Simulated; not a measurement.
Space group P4_2/mnm (No. 136). a = 4.528 Å, b = 4.528 Å, c = 3.108 Å, α = 90.00°, β = 90.00°, γ = 90.00°
| atom | site | symmetry | x | y | z |
| --- | --- | --- | --- | --- | --- |
| Rh | 2a | m.mm | 0.0000 | 0.0000 | 0.0000 |
| O | 4f | m.2m | 0.3068 | 0.3068 | 0.0000 |

Equation of state of this RhO2 structure (not necessarily the ground state), with shape and atoms relaxed at each volume where symmetry leaves them free. It has no gap at any of these volumes. All numbers below come from DFT PBE, scalar-relativistic, plane waves, PAW.

Cutoff 420 eV; k points 8×8×12 on the computed 6-atom cell (Γ-centred); Gaussian smearing, width 0.10 eV; no spin polarisation.

| V (Å³/atom) | E − E(largest V) (meV/atom) | P (GPa) |
| --- | --- | --- |
| 9.348 | 78.39 | 40.45 |
| 9.666 | 11.18 | 27.60 |
| 9.985 | -32.52 | 16.77 |
| 10.304 | -56.47 | 7.67 |
| 10.622 | -63.81 | 0.02 |
| 10.941 | -57.22 | -6.39 |
| 11.260 | -38.99 | -11.71 |
| 11.685 | 0.00 | -17.38 |

Fit a third-order Birch–Murnaghan equation to E(V).

V0 = 10.62 Å³/atom, B0 = 232 GPa, B0' = 4.9.

Spin polarisation was left out, and a magnetic state may lie lower.

Cost: 8 runs of about 6.4 core-minutes in all, on Arm Neoverse V2 (shared hosts).